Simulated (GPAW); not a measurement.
# Nb (Im-3m) in GPAW: further runs

The runs below take Nb through equation of state, band structure, with PBE, PBE+D3, r2SCAN.

Program: GPAW 26.7.0. These are calculated values, not measurements. Logs are shortened: lines on timing, memory, paths and dates and some standing lists are left out, and cuts for length are marked. The log counts tension as positive stress, the text compression.

**What was measured.**

From “Pressure effects on the electronic structure and superconductivity of (TaNb)0.67(HfZrTi)0.33 high entropy alloy”, 2019, arxiv:1910.08312, for a bulk crystal of Nb: bulk modulus 169 GPa.

How close the calculation comes is told below.

## 1. The structure

It takes space group Im-3m (No. 229, cubic). Conventional cell: a = 3.328 Å, b = 3.328 Å, c = 3.328 Å, α = 90.00°, β = 90.00°, γ = 90.00°. Nb (site symmetry m-3m) has 8 Nb at 2.88 Å as nearest neighbours.

## 2. Equation of state, PBE

The input, run.py:

```python
from ase.eos import EquationOfState
from ase.io import Trajectory, read
from ase.units import GPa
from gpaw import GPAW, PW, setup_paths

setup_paths.insert(0, '.')

atoms = read('POSCAR')

traj = Trajectory('eos.traj', 'w')
volumes, energies = [], []
for x in [0.94, 0.96, 0.98, 1.0, 1.02, 1.04, 1.06]:
    a = atoms.copy()
    a.set_cell(atoms.cell * x**(1 / 3), scale_atoms=True)
    calc = GPAW(mode=PW(600),
                xc='PBE',
                kpts={'size': (11, 11, 11), 'gamma': True},
                occupations={'name': 'fermi-dirac', 'width': 0.05},
                setups={'Nb': 'jth'},
                nbands=-9,
                convergence={'density': 1e-05, 'energy': 1e-05},
                maxiter=150,
                txt=f'eos-{x:.2f}.txt')
    a.calc = calc
    energies.append(a.get_potential_energy(force_consistent=True))
    volumes.append(a.get_volume())
    p = -a.get_stress()[:3].mean() / GPa
    calc.write(f'eos-{x:.2f}.gpw')
    traj.write(a)
    print(f'{x:.2f} {volumes[-1]:10.4f} A^3 {energies[-1]:14.6f} eV {p:9.3f} GPa', flush=True)

v0, e0, B = EquationOfState(volumes, energies, eos='birchmurnaghan').fit()
print(f'V0 = {v0:.4f} A^3, E0 = {e0:.6f} eV, B0 = {B / GPa:.2f} GPa')
```

The input, POSCAR:

```
Nb
1.0
   -1.6639500000      1.6639500000      1.6639500000
    1.6639500000     -1.6639500000      1.6639500000
    1.6639500000      1.6639500000     -1.6639500000
Nb
1
Direct
    0.0000000000      0.0000000000      0.0000000000
```

Potentials or basis: JTH PAW 2.0, PBE, pw.

Run with:

```sh
$ OMP_NUM_THREADS=1 python run.py
```

The program printed:

```text
__  _  _
 | _ |_)|_||  |
 |__||  | ||/\| - 26.7.0

Input parameters:
  mode=PW(ecut=600.0),
  convergence={'density': 1e-05, 'energy': 1e-05},
  kpts=MonkhorstPack(size=(11, 11, 11), gamma=True),
  maxiter=150,
  nbands=-9,
  occupations=Occupations(name='fermi-dirac', width=0.05),
  setups={'Nb': 'jth'},
  xc=XC(name='PBE')

Diagonalizing LCAO Hamiltonian
Converting LCAO to pw mode

       Nb

Atoms  # Å, Bohr magnetons
|   | symbol |        x |        y |        z |    initial magnetic moments |
|---|--------|----------|----------|----------|-----------------------------|
| 0 |     Nb | 0.000000 | 0.000000 | 0.000000 | ( 0.0000,  0.0000,  0.0000) |

Unit cell  # Å
| periodic |         x |         y |         z |  lengths |     angles |
|----------|-----------|-----------|-----------|----------|------------|
|      yes | -1.629982 |  1.629982 |  1.629982 | 2.823212 | 109.471221 |
|      yes |  1.629982 | -1.629982 |  1.629982 | 2.823212 | 109.471221 |
|      yes |  1.629982 |  1.629982 | -1.629982 | 2.823212 | 109.471221 |

Number of symmetries: 48
Symmetry operations  # r_c * U_cc + t_c -> r_c
|    | kind |            matrix            |
|----|------|------------------------------|
|  0 |  σ   |  1, 1, 1,  0, 0,-1,  0,-1, 0 |
|  1 |  C4  |  1, 1, 1,  0, 0,-1, -1, 0, 0 |
|  2 |  C2  |  1, 1, 1,  0,-1, 0,  0, 0,-1 |
|  3 |  S6  |  1, 1, 1,  0,-1, 0, -1, 0, 0 |
|  4 |  S6  |  1, 1, 1, -1, 0, 0,  0, 0,-1 |
|  5 |  C4  |  1, 1, 1, -1, 0, 0,  0,-1, 0 |
|  6 |  E   |  1, 0, 0,  0, 1, 0,  0, 0, 1 |
|  7 |  σ   |  1, 0, 0,  0, 1, 0, -1,-1,-1 |
|  8 |  σ   |  1, 0, 0,  0, 0, 1,  0, 1, 0 |
|  9 |  C3  |  1, 0, 0,  0, 0, 1, -1,-1,-1 |
| 10 |  C3  |  1, 0, 0, -1,-1,-1,  0, 1, 0 |
| 11 |  σ   |  1, 0, 0, -1,-1,-1,  0, 0, 1 |
| 12 |  σ   |  0, 1, 0,  1, 0, 0,  0, 0, 1 |
| 13 |  C2  |  0, 1, 0,  1, 0, 0, -1,-1,-1 |
| 14 |  C3  |  0, 1, 0,  0, 0, 1,  1, 0, 0 |
| 15 |  S4  |  0, 1, 0,  0, 0, 1, -1,-1,-1 |
| 16 |  S4  |  0, 1, 0, -1,-1,-1,  1, 0, 0 |
| 17 |  C3  |  0, 1, 0, -1,-1,-1,  0, 0, 1 |
| 18 |  C3  |  0, 0, 1,  1, 0, 0,  0, 1, 0 |
| 19 |  S4  |  0, 0, 1,  1, 0, 0, -1,-1,-1 |
| 20 |  σ   |  0, 0, 1,  0, 1, 0,  1, 0, 0 |
| 21 |  C3  |  0, 0, 1,  0, 1, 0, -1,-1,-1 |
| 22 |  C2  |  0, 0, 1, -1,-1,-1,  1, 0, 0 |
| 23 |  S4  |  0, 0, 1, -1,-1,-1,  0, 1, 0 |
| 24 |  C4  |  0, 0,-1,  1, 1, 1,  0,-1, 0 |
| 25 |  σ   |  0, 0,-1,  1, 1, 1, -1, 0, 0 |
| 26 |  S6  |  0, 0,-1,  0,-1, 0,  1, 1, 1 |
| 27 |  C2  |  0, 0,-1,  0,-1, 0, -1, 0, 0 |
| 28 |  C4  |  0, 0,-1, -1, 0, 0,  1, 1, 1 |
| 29 |  S6  |  0, 0,-1, -1, 0, 0,  0,-1, 0 |
| 30 |  S6  |  0,-1, 0,  1, 1, 1,  0, 0,-1 |
| 31 |  C4  |  0,-1, 0,  1, 1, 1, -1, 0, 0 |
| 32 |  C4  |  0,-1, 0,  0, 0,-1,  1, 1, 1 |
| 33 |  S6  |  0,-1, 0,  0, 0,-1, -1, 0, 0 |
| 34 |  σ   |  0,-1, 0, -1, 0, 0,  1, 1, 1 |
| 35 |  C2  |  0,-1, 0, -1, 0, 0,  0, 0,-1 |
| 36 |  C2  | -1, 0, 0,  1, 1, 1,  0, 0,-1 |
| 37 |  S6  | -1, 0, 0,  1, 1, 1,  0,-1, 0 |
| 38 |  S6  | -1, 0, 0,  0, 0,-1,  1, 1, 1 |
| 39 |  C2  | -1, 0, 0,  0, 0,-1,  0,-1, 0 |
| 40 |  C2  | -1, 0, 0,  0,-1, 0,  1, 1, 1 |
| 41 |  i   | -1, 0, 0,  0,-1, 0,  0, 0,-1 |
| 42 |  S4  | -1,-1,-1,  1, 0, 0,  0, 1, 0 |
| 43 |  C3  | -1,-1,-1,  1, 0, 0,  0, 0, 1 |
| 44 |  C3  | -1,-1,-1,  0, 1, 0,  1, 0, 0 |
| 45 |  σ   | -1,-1,-1,  0, 1, 0,  0, 0, 1 |
| 46 |  S4  | -1,-1,-1,  0, 0, 1,  1, 0, 0 |
| 47 |  C2  | -1,-1,-1,  0, 0, 1,  0, 1, 0 |

BZ-sampling:
  Number of BZ points: 1331
  Number of IBZ points: 56

  Monkhorst-Pack size: [11, 11, 11]
  Monkhorst-Pack shift: [0, 0, 0]

K-points  # in reciprocal-cell coordinates
|     |                                coordinates |     weight |
|-----|--------------------------------------------|------------|
|   0 | (  0.00000000,   0.00000000,   0.00000000) | 0.00075131 |
|   1 | (  0.09090909,   0.00000000,   0.00000000) | 0.00901578 |
|   2 | (  0.09090909,   0.09090909,  -0.09090909) | 0.00450789 |
|   3 | (  0.18181818,   0.00000000,  -0.09090909) | 0.01803156 |
|   4 | (  0.18181818,   0.00000000,   0.00000000) | 0.00901578 |
|   5 | (  0.18181818,   0.09090909,  -0.09090909) | 0.01803156 |
|   6 | (  0.18181818,   0.18181818,  -0.18181818) | 0.00450789 |
|   7 | (  0.27272727,  -0.09090909,  -0.09090909) | 0.00601052 |
|   8 | (  0.27272727,   0.00000000,  -0.09090909) | 0.03606311 |
|   9 | (  0.27272727,   0.00000000,   0.00000000) | 0.00901578 |
| ... |                                            |            |
|  55 | (  0.45454545,   0.45454545,   0.45454545) | 0.00601052 |

Plane wave coefficients: 603
Cutoff: 600.0 eV

Spin-components: 1 (collinear spins)
Bands:           15
Projectors:      6
Spin-degeneracy: 2
Datatype:        complex128

Parallelization:
  kpt:    1
  domain: 1
  band:   1

Density:
  Valence electrons: 13.0
  Components: 1
  Grid points: [16 16 16]
  Charge: 0.0  # |e|

Potential:
  Grid points: [16 16 16]

species:
  Nb:
    name:    Niobium
    Z:       41.0
    valence: 13
    core:    28
    charge:  0.0  # [|e|]
    compensation charges:
      type: bessel
      rc: 1.01  # [Å]
      lmax: 2
    cutoffs:
      filter: 1.18  # [Å]
      core: 1.52  # [Å]
    projectors
    | kind |    occ | energy [eV] | rcut [Å] |
    |------|--------|-------------|----------|
    |   4s |  2.000 |     -58.394 |    0.953 |
    |   5s |  1.000 |      -3.982 |    0.953 |
    |   4p |  6.000 |     -34.521 |    1.065 |
    |   5p |  0.000 |      -1.111 |    1.065 |
    |   4d |  4.000 |      -3.040 |    1.168 |
    |    d |        |       4.082 |    1.168 |

    Using partial waves for Nb as LCAO basis

Reference energy: -103936.940155  # eV

eigensolver:
  PPCG
  Converge bands: occupied
  niter=2

density mixing:
  MSR1-Mixer
  Pratt-step length: 0.05
  Maximum mixing coefficient: 0.75
  Old densities: 10
  SVD Regularization: 0.005
  Good broyden scale: 1.0
  Trust region scale: 1.0
  Backstep threshold: 4.0
  History deletion threshold: 6.0
  Fourier metric: weight=20.0, sigma=0.015

occupation numbers:
  Fermi-Dirac:
    width: 0.0500  # eV

poisson solver:
  ecut: 4800.0  # eV

xc functional:
  name: PBE with 2 nearest neighbor stencil

convergence criteria:
- Maximum integral of absolute [dens]ity change: 1e-05 electrons / valence electron
- Maximum [total energy] change in last 3 cyles: 1e-05 eV / valence electron
- Maximum integral of absolute [eigenst]ate change: 4e-08 eV^2 / valence electron
maximum number of iterations: 150

SCF iterations
|iter     | |      energy | eigst |  dens |
|---------|-|-------------|-------|-------|
|iter:   1| |  -10.744966 | -0.05 |       |
|iter:   2| |  -10.634296 | -2.26 | -1.01 |
|iter:   3| |  -10.078861 | -1.32 | -1.05 |
|iter:   4| |  -10.078446 | -3.16 | -1.77 |
|iter:   5| |  -10.078917 | -3.77 | -2.14 |
|iter:   6| |  -10.078923 | -5.80 | -3.31 |
|iter:   7| |  -10.078925c| -7.01 | -3.72 |
|iter:   8| |  -10.078925c| -7.97c| -5.04c|

Converged in 8 steps
Energy contributions relative to reference atoms: (reference = -103936.940155)

Energy contributions:
  Kinetic:          12.254191
  Coulomb:         -15.423147
  Zero:             -0.012189
  External:          0.000000
  Xc:               -6.889907
  Entropy:          -0.015746
  Spinorbit:         0.000000
  ----------------------------
  Free energy:     -10.086798
  Extrapolated:    -10.078925

dipole moment: (-10.259234, -10.259234, -10.259234)  # |e|*Ang

Fermi level: 12.582
Eigenvalues  # (at kpt = [0.000, 0.000, 0.000])
| band index |      eig [eV] | occ [0-2] |
|------------|---------------|-----------|
|          0 |       -41.689 |     2.000 |
|          1 |       -16.911 |     2.000 |
|          2 |       -16.911 |     2.000 |
|          3 |       -16.911 |     2.000 |
|          4 |         6.646 |     2.000 |
|          5 |        12.972 |     0.001 |
|          6 |        12.972 |     0.001 |
|          7 |        12.972 |     0.001 |
|          8 |        16.007 |     0.000 |
|          9 |        16.007 |     0.000 |
|         10 |        26.903 |     0.000 |
|         11 |        26.903 |     0.000 |
|         12 |        26.903 |     0.000 |
|        ... |               |           |
|         14 |        38.257 |     0.000 |

No gap
No difference between direct/indirect transitions

Stress tensor  # eV/Ang^3
|         x |         y |         z |
|-----------|-----------|-----------|
| -0.054691 |  0.000000 | -0.000000 |
|  0.000000 | -0.054691 | -0.000000 |
| -0.000000 | -0.000000 | -0.054691 |

# Writing to eos-0.94.gpw (mode='')
```

Run time: 81 s. Hardware: 1 thread of Arm Neoverse V1, shared host; peak memory 0.2 GiB.

What came out:

| Item | Value |
| --- | --- |
| Equilibrium volume | 18.20 Å³/atom |
| Bulk modulus | 172 GPa |
| Pressure derivative of the bulk modulus | 3.3 |

Energy against volume, from the lowest point:
```
volume (Å³/atom)  energy (meV/atom)
          17.322              23.53
          17.691               7.14
          18.060               0.00
          18.428               0.95
          18.797               9.33
          19.165              25.08
          19.534              46.85
```

Caveat: the program truncates these outside data sets.

[end of part 1 of 2]
